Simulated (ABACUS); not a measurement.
## CSO: equation of state with r2SCAN

The system is CSO.

```
S O C
1.0
     2.60072   -3.62786    0.00000
     2.60072    3.62786    0.00000
    -0.93099    0.00000    4.14162
S O C
1 1 1
Cartesian
  0.6916 0.0000 4.1354
  3.6703 0.0000 1.8075
  2.7876 0.0000 1.0286
```

The cell comes from a database or a generator and needn't be the stable form of this composition.

```json
{
  "Program": "ABACUS 3.10.1",
  "Task": "equation of state",
  "Functional": "r2SCAN",
  "Potentials or basis": "SG15 ONCV 1.2 PBE",
  "Cutoff": "1320 eV",
  "Density cutoff": "5279 eV",
  "Basis": "plane waves",
  "k mesh": "4 × 4 × 4",
  "Occupations": "fermi-dirac, width 0.05 eV",
  "Spin": "no spin polarisation",
  "Radial cutoff of the potentials (pseudo_rcut)": "7 bohr",
  "SCF threshold on the density": "1e-08",
  "Max SCF steps": "100",
  "Eigensolver": "dav",
  "Mixing": "broyden",
  "Mixing share": "0.7",
  "Symmetry key": "1",
  "Bands": "12"
}
```

* Equilibrium volume: 25.32 Å³/atom
* Bulk modulus at fixed shape and positions: 67 GPa
* Pressure derivative of the bulk modulus: 4.9 (rough: it moves with the points fitted)

Energy against volume, from the lowest point:
```
volume (Å³/atom)  energy (meV/atom)
          24.488               5.80
          25.009               0.58
          25.530               0.00
          26.051               4.07
          26.572              11.56
          27.093              22.48
          27.614              36.53
```

All runs of the series together: 8.3 min on 4 threads of AMD EPYC 7R43 64-Core Processor (Zen 3) (shared host).

Caveat: the k mesh is coarse (spacing up to 0.38 Å⁻¹), so the values aren't converged; the cell was scaled at fixed shape and fractional positions, which overstates the stiffness of a crystal with free parameters, most of all of layers and chains; the potentials were made for another functional, which shifts forces and pressure.
